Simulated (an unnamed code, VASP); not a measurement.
## Cross-check of Ga47GeO72 (Ge_Ga) between VASP and the unnamed code

Wanted: the spread between two codes on one cell, functional and k mesh. The structure shown is the end of the unnamed-code relaxation below.

Calculated with the unnamed code; plane waves, with VASP 6.6.1 beside it; r2SCAN.

In doubt: warnings of the run leave room for a lower electronic state (step 2), so energies may not be the lowest and differences between runs may mislead.

### Step 1. The structure

The cell holds 120 atoms: 47 Ga, 72 O and 1 Ge. Cell: a = 12.253 Å, b = 9.117 Å, c = 11.616 Å, α = 90.0°, β = 103.8°, γ = 90.0°. It derives from Ga2O3 (Ga2O3 (C2/m)). Nearest the centre at fractional (0.591, 0.500, 0.397): Ge120 at 0.12 Å, O73 at 1.77 Å, O97 at 1.77 Å, O93 at 1.92 Å, O79 at 2.01 Å, Ga39 at 3.02 Å, Ga8 at 3.03 Å, O107 at 3.28 Å. The cell carries charge −1.

### Step 2. The unnamed code: relaxation, r2SCAN

The unnamed code runs on its PAW soft_1 files.

This run makes the geometry at which the two programs are then compared.

File input.yaml:

```yaml
crystal:
  lattice:
    - [12.25319083, 0.0, -0.00523009]
    - [0.0, 3.03896096, 0.0]
    - [-1.38346229, 0.0, 5.64095242]
  atoms:
    - { symbol: Ga, position: [0.34129147, 0.0, 0.68554557] }
    - { symbol: Ga, position: [0.84129147, 0.5, 0.68554557] }
    - { symbol: Ga, position: [0.15870853, 0.5, 0.31445443] }
    - { symbol: Ga, position: [0.65870853, 0.0, 0.31445443] }
    - { symbol: Ga, position: [0.4094761, 0.5, 0.2051927] }
    - { symbol: Ga, position: [0.9094761, 0.0, 0.2051927] }
    - { symbol: Ga, position: [0.0905239, 0.0, 0.7948073] }
    - { symbol: Ga, position: [0.5905239, 0.5, 0.7948073] }
    - { symbol: O, position: [0.003746, 0.5, 0.74380369] }
    - { symbol: O, position: [0.503746, 0.0, 0.74380369] }
    - { symbol: O, position: [0.496254, 0.0, 0.25619631] }
    - { symbol: O, position: [0.996254, 0.5, 0.25619631] }
    - { symbol: O, position: [0.32666853, 0.5, 0.43647625] }
    - { symbol: O, position: [0.82666853, 0.0, 0.43647625] }
    - { symbol: O, position: [0.17333147, 0.0, 0.56352375] }
    - { symbol: O, position: [0.67333147, 0.5, 0.56352375] }
    - { symbol: O, position: [0.16419004, 0.0, 0.10911846] }
    - { symbol: O, position: [0.66419004, 0.5, 0.10911846] }
    - { symbol: O, position: [0.33580996, 0.5, 0.89088154] }
    - { symbol: O, position: [0.83580996, 0.0, 0.89088154] }
  supercell: [1, 3, 2]
  defects: [{ substitution: { at: 47, symbol: Ge } }]
total_charge: -1
basis:
  ecutwfc: 500
  xc_grid: 2
hamiltonian:
  xc: r2scan
  pseudopotentials: { kind: paw, paw: { folder: soft_1 } }
kpoints:
  mp_grid: { grid: [1, 1, 1], shift: [0.25, 0.25, 0.25] }
magnetization:
  spin_polarized: true
  initial_magnetization: 2
  spin_locking: { lock_magnetization: hard }
scf:
  occupations: { method: fixed }
  max_iter: 100
output:
  forces: true
  charged_corrections:
    epsilon: [4.07, 4.18, 4.18]
    static_epsilon: [[11.02, 0.0, -0.83], [0.0, 10.83, 0.0], [-0.83, 0.0, 13.62]]
relax:
  f_tol: 0.02
  max_steps: 80
  random_displacement: { amplitude: 0.05, seed: 3144 }
checkpoint:
  write: "../qm1_M2.relax.run"
  compress: false
  write_wavefunctions: true
  write_every: 100000
```

Run with:

```
dft run input.yaml --threads 32 --pin off --max-ram 56524MiB --backend cuda --events-out ev --progress --plain --runs-dir out --max-vram 78GiB
```

Log:

```text
Warning: This run holds its total moment fixed (magnetization.spin_locking.lock_magnetization: hard) and mixes its density by anderson or broyden (scf.mixing.algorithm, typed or taken by auto). Slabs  [...]
Engine: dft, aarch64-unknown-linux-gnu
[...]
Pseudopotential: Ga, paw, valence charge 13, recommended cutoff 500 eV (meta_gga), soft_1/Ga.paw
Pseudopotential: O, paw, valence charge 6, recommended cutoff 500 eV (meta_gga), soft_1/O.paw
Pseudopotential: Ge, paw, valence charge 14, recommended cutoff 500 eV (meta_gga), soft_1/Ge.paw
Functional definition: r2SCAN
[...]
Crystal: 120 atoms, lattice volume = 1260.180 Å³
Basis set: ecut = 500 eV, 32007 PW (Γ), exchange–correlation on 180×144×180 points (8 copies of the dense FFT grid, shifted against one another)
Bands: 650, of which v1, the nominal top of the filled ones, is band 529 counted from 1 (528 counted from 0)
[...]
k-points: 1
[...]
Functional: x = r2scan, c = r2scan; τ floored in thin density (d = 2e-4 eV/Å³)
SCF iter   1: F=—  HF=-223451.702311 eV  |F-HF|=—  |Δ(HF+E_count)|=         —  Δρ=6.52e-2 (↑6.16e-2 ↓6.52e-2)  dr2=1.01e2  dr2_τ=1.98e0  dr2_m=5.42e-2  M=2.000 μB ∫|m|=2.141 μB  β_m=1.20  ethr=3.10e-3 [...]
[...]
spin=Collinear: Resta preconditioning applied to the charge; magnetization (m = ρ↑ − ρ↓) channel mixes plain (no charge-response kernel on spin).
SCF iter   2: F=—  HF=-223437.791091 eV  |F-HF|=—  |Δ(HF+E_count)|=    1.39e1  Δρ=4.28e-2 (↑4.28e-2 ↓4.23e-2)  dr2=4.40e1  dr2_τ=1.66e-1  dr2_m=1.92e-2  M=2.000 μB ∫|m|=2.240 μB  β_m=1.20  ethr=3.10e- [...]
[...]
SCF 1 converged in 13 iterations: F = -223429.519726 eV  dr2 = 7.75e-7
[...]
SCF 2 converged in 7 iterations: F = -223431.420251 eV  dr2 = 3.70e-5
[...]
SCF 8 converged in 2 iterations: F = -223432.418031 eV  dr2 = 6.55e-9
[...]
```

Elapsed: 17 s, on 1 × NVIDIA GB200 (shared by up to 2 runs) with 32 threads of Arm Neoverse V2, shared host; peak memory 4.1 GiB.

### Step 3. VASP: single point, r2SCAN

The same cell, functional and mesh now go to VASP, with its own data sets.

Lines of VASP's logs that name or quote its potential files are left out.

File INCAR:

```
SYSTEM = Ga47GeO72
PREC = Accurate
ENCUT = 580
EDIFF = 1E-06
NELM = 200
ISMEAR = 0
SIGMA = 0.01
LREAL = Auto
ALGO = Normal
METAGGA = R2SCAN
LASPH = .TRUE.
NELECT = 1058
NBANDS = 624
ISPIN = 2
MAGMOM = 0 0 0 0 0 0 0 0 0 0 0 0 0 0 0 0 0.01 0 0 0 0 0 0 0 0 0 0 0 0 0 0 0.01 0 0 0 0 0 0 0 0 0 0 0 0 0 0 0 0.01 0.01 0 0 0.01 0.01 0.01 0.01 0.01 0 0.01 0.01 0.01 0 0 0.01 0.01 0.01 0.01 0.01 0.01 0.01 0.01 0.01 0.01 0.05 0 0 0.01 0.01 0.01 0.16 0.01 0.01 0.01 0.01 0.01 0 0.01 0.01 0.01 0.01 0.01 0.02 0.01 0.13 0.01 0.01 0.01 0.06 0.01 0 0.01 0.01 0.01 0.01 0.01 0.01 0.01 0.01 0.01 0.01 0.01 0.01 0.01 0.01 0.01 0.01 0.01 0.01 0.01 0.01 0.12
LORBIT = 11
LWAVE = .FALSE.
LCHARG = .FALSE.
ISIF = 2
ISYM = 0
NUPDOWN = 2
GGA_COMPAT = .FALSE.
LMIXTAU = .TRUE.
NCORE = 4
```

File POSCAR:

```
Ga47GeO72
1.0
   12.2531908300      0.0000000000     -0.0052300900
    0.0000000000      9.1168828800      0.0000000000
   -2.7669245800      0.0000000000     11.2819048400
Ga O Ge
47 72 1
Direct
    0.3429300000      0.9997420000      0.3427400000
    0.8411500000      0.1664100000      0.3418900000
[... 2 atom lines left out ...]
    0.4094700000      0.1664800000      0.1018200000
[... 2 atom lines left out ...]
    0.5917700000      0.1681200000      0.3974500000
[... 8 atom lines left out ...]
    0.3407200000      0.3341600000      0.3429500000
    0.8417700000      0.4997000000      0.3397700000
[... 1 atom line left out ...]
    0.6597200000      0.3330400000      0.1530800000
    0.4099900000      0.4996100000      0.1026100000
[... 5 atom lines left out ...]
    0.6575400000      0.3302100000      0.6624700000
    0.4091600000      0.4996400000      0.6032600000
    0.9081300000      0.3330900000      0.6019300000
[... 2 atom lines left out ...]
    0.3405800000      0.6653700000      0.3428900000
    0.8411200000      0.8330100000      0.3419400000
[... 1 atom line left out ...]
    0.6597200000      0.6661300000      0.1530500000
    0.4094900000      0.8328100000      0.1018200000
[... 2 atom lines left out ...]
    0.5919100000      0.8313800000      0.3975200000
[... 3 atom lines left out ...]
    0.6575900000      0.6690200000      0.6624200000
[... 1 atom line left out ...]
    0.9080600000      0.6662300000      0.6019100000
[... 3 atom lines left out ...]
    0.5057400000      0.9996910000      0.3722000000
[... 2 atom lines left out ...]
    0.3286500000      0.1671500000      0.2193500000
[... 2 atom lines left out ...]
    0.6730700000      0.1667700000      0.2807900000
[... 2 atom lines left out ...]
    0.3379200000      0.1667700000      0.4452100000
[... 10 atom lines left out ...]
    0.6632000000      0.1671600000      0.5552000000
[... 3 atom lines left out ...]
    0.5060800000      0.3398900000      0.3738800000
    0.4968400000      0.3327300000      0.1272300000
[... 1 atom line left out ...]
    0.3274200000      0.4997600000      0.2188700000
    0.8283200000      0.3310000000      0.2172100000
[... 1 atom line left out ...]
    0.6743600000      0.4995600000      0.2684600000
[... 1 atom line left out ...]
    0.6660100000      0.4996000000      0.0500700000
    0.3353000000      0.4997900000      0.4461600000
    0.8350700000      0.3340200000      0.4440200000
[... 2 atom lines left out ...]
    0.4949700000      0.3321200000      0.6299600000
[... 2 atom lines left out ...]
    0.8261900000      0.3325200000      0.7186700000
[... 1 atom line left out ...]
    0.6735900000      0.4996000000      0.7849700000
[... 1 atom line left out ...]
    0.6579900000      0.4995600000      0.5645500000
[... 3 atom lines left out ...]
    0.5057000000      0.6600100000      0.3739100000
    0.4968100000      0.6664900000      0.1272900000
[... 1 atom line left out ...]
    0.3285700000      0.8321300000      0.2192500000
    0.8282600000      0.6682000000      0.2172100000
[... 1 atom line left out ...]
    0.6730700000      0.8326400000      0.2807600000
[... 2 atom lines left out ...]
    0.3379000000      0.8326700000      0.4451800000
    0.8348700000      0.6653600000      0.4440000000
[... 2 atom lines left out ...]
    0.4949700000      0.6671200000      0.6300000000
[... 2 atom lines left out ...]
    0.8261400000      0.6666500000      0.7187000000
[... 3 atom lines left out ...]
    0.6633600000      0.8321500000      0.5552400000
[... 2 atom lines left out ...]
    0.6008000000      0.5001300000      0.4019800000
```

File KPOINTS:

```
Points of the shifted mesh
1
Reciprocal
 0.2500000000  0.2500000000  0.2500000000 1
```

PAW data sets: Ga_d, O and Ge_d (PBE family, release 64).

Run with:

```
mpirun -np 16 vasp_std
```

Log:

```text
[banner, memory and clock lines left out]
running   16 mpi-ranks, on    1 nodes
[...]
|                                                                             |
|               ----> ADVICE to this user running VASP <----                  |
|                                                                             |
|     You enforced a specific xc type in the INCAR file but a different       |
|     [... a line on the potential file left out ...]
|     I HOPE YOU KNOW WHAT YOU ARE DOING!                                     |
|                                                                             |

 LDA part: xc-table for (None), standard interpolation
 POSCAR, INCAR and KPOINTS ok, starting setup
[...]
entering main loop
       N       E                     dE             d eps       ncg     rms          rms(c)
DAV:   1     0.260321576133E+05    0.26032E+05   -0.37247E+05  2496   0.347E+03
DAV:   2     0.529765765799E+04   -0.20734E+05   -0.19618E+05  2496   0.103E+03
DAV:   3    -0.654667281906E+03   -0.59523E+04   -0.56005E+04  3112   0.381E+02
DAV:   4    -0.147221408615E+04   -0.81755E+03   -0.79775E+03  2960   0.145E+02
DAV:   5    -0.154470547219E+04   -0.72491E+02   -0.71914E+02  3704   0.457E+01BRMIX: very serious problems
 the old and the new charge density differ
 old charge density:  1057.00000 new 1058.00004
    0.562E+01
DAV:   6    -0.134040343311E+04    0.20430E+03   -0.28352E+02  4072   0.632E+01    0.160E+01
DAV:   7    -0.125309596202E+04    0.87307E+02   -0.71062E+01  2976   0.157E+01    0.126E+01
DAV:   8    -0.134510492732E+04   -0.92009E+02   -0.52636E+01  3032   0.361E+01    0.735E+00
DAV:   9    -0.122173782497E+04    0.12337E+03   -0.18418E+01  2744   0.202E+01    0.464E+00
[...]
DAV:  28    -0.122163723814E+04    0.30739E-05   -0.34184E-07  1392   0.476E-03    0.459E-03
DAV:  29    -0.122163723279E+04    0.53507E-05   -0.11587E-06  1448   0.778E-03    0.218E-03
DAV:  30    -0.122163723205E+04    0.74439E-06   -0.87591E-07  1392   0.312E-03
   1 F= -.12216372E+04 E0= -.12216372E+04  d E =-.347993E-21  mag=     2.0000
```

Hardware: 16 MPI ranks of AMD EPYC 7R43 (Zen 3), shared host.

Parts of OUTCAR (step 3):

```text
 magnetization (x)
# of ion       s       p       d       tot
------------------------------------------
    1        0.007   0.001  -0.000   0.008
    2        0.007   0.001  -0.000   0.008
    3        0.012   0.001  -0.000   0.013
    4        0.006   0.001  -0.000   0.007
    5        0.008   0.001  -0.000   0.009
    6        0.009   0.001  -0.000   0.010
[...]
118        0.003   0.002   0.000   0.006
  119        0.004   0.003   0.000   0.006
  120        0.207   0.044   0.003   0.253
--------------------------------------------------
tot          0.916   0.643   0.003   1.562
```

The cell is charged against a uniform background.

The run ends at a pressure of 4.57 GPa, with forces up to 0.092 eV/Å.

### Step 4. Differences

Known differences besides the potentials themselves: VASP starts from the moments at which the unnamed code ended; VASP keeps PBE cores, the unnamed code makes them for the functional; fixed occupations in the unnamed code, narrow Gaussian smearing in VASP; the cutoff is 500 eV in the unnamed code and 580 eV in VASP (PREC = Accurate, projectors in real space); site moments are counted in spheres of each program's own size. Total energies have different zeros and are not compared.

Both answers:

| quantity | unnamed code | VASP | difference |
| --- | --- | --- | --- |
| total moment, fixed by the input (μB) | 2.00 | 2.00 | 0.00 |
| moment on Ge120 (μB) | 0.12 | 0.25 | -0.14 |
| moment on O79 (μB) | 0.16 | 0.15 | +0.01 |
| moment on O93 (μB) | 0.13 | 0.12 | 0.00 |
| moment on O97 (μB) | 0.06 | 0.05 | 0.00 |
| moment on O73 (μB) | 0.05 | 0.05 | 0.00 |

Forces on 7 of the 120 atoms, those with the largest forces and the largest differences (eV/Å; atoms numbered as in POSCAR):

| atom | unnamed code x, y, z | VASP x, y, z |
| --- | --- | --- |
| O62 | 0.000, 0.000, 0.001 | 0.082, 0.000, 0.031 |
| O74 | 0.000, 0.002, 0.000 | 0.084, 0.004, 0.030 |
| O81 | 0.000, 0.000, -0.008 | 0.072, -0.001, 0.050 |
| O86 | -0.003, 0.001, 0.001 | 0.083, 0.003, 0.034 |
| O98 | 0.000, -0.001, -0.001 | 0.082, 0.000, 0.029 |
| O110 | -0.001, 0.001, 0.001 | 0.086, 0.000, 0.034 |
| O111 | -0.001, 0.000, -0.001 | 0.082, -0.002, 0.029 |

The forces differ by 37 meV/Å r.m.s., where the r.m.s. force is 0.002 eV/Å in the unnamed code and 0.037 eV/Å in VASP: the atoms lie near their places of rest in the unnamed code, so a percentage would say little (all taken over all components). The cell carries a charge of -1 e against a uniform background, so its pressure also hangs on how the neutralising background is counted, and in a defect's cell a gap may be the spacing between its levels. The two runs ended with unlike total or site moments, perhaps in different magnetic states; the other differences may follow from that, so they don't measure the programs' precision.

### Step 5. Outcome

```json
{
  "difference in moment on Ge120 (single point, r2SCAN)": "-0.14 μB",
  "r.m.s. force difference (single point, r2SCAN)": "37 meV/Å"
}
```

In words: The r.m.s. force difference is 37 meV/Å (single point, r2SCAN), beyond the 12 meV/Å picked in this series as the mark of a large difference. The runs of the single point, r2SCAN pair ended with unlike moments, so it says little about numerical agreement. By the marks of this series, far apart in the single point, r2SCAN pair: the r.m.s. force difference, 37 meV/Å. What causes the difference of the single point, r2SCAN pair stays open here. How closely two codes agree says nothing of how well the functional describes the real material.

[Lines on the potential files, build, host, timing and source positions are cut from VASP's logs without a mark.]

[Logs are printed without paths, hosts, clocks, repeated set-up lines and the standing remarks that a program may print on its own settings, such as how far it seeks lower states.]

[Hosts, paths, dates, database ids (printed as entryN), source tags and the programs' standing remarks are cut or masked in the printed files.]

[VASP runs that did not converge can be left out without a line of their own.]
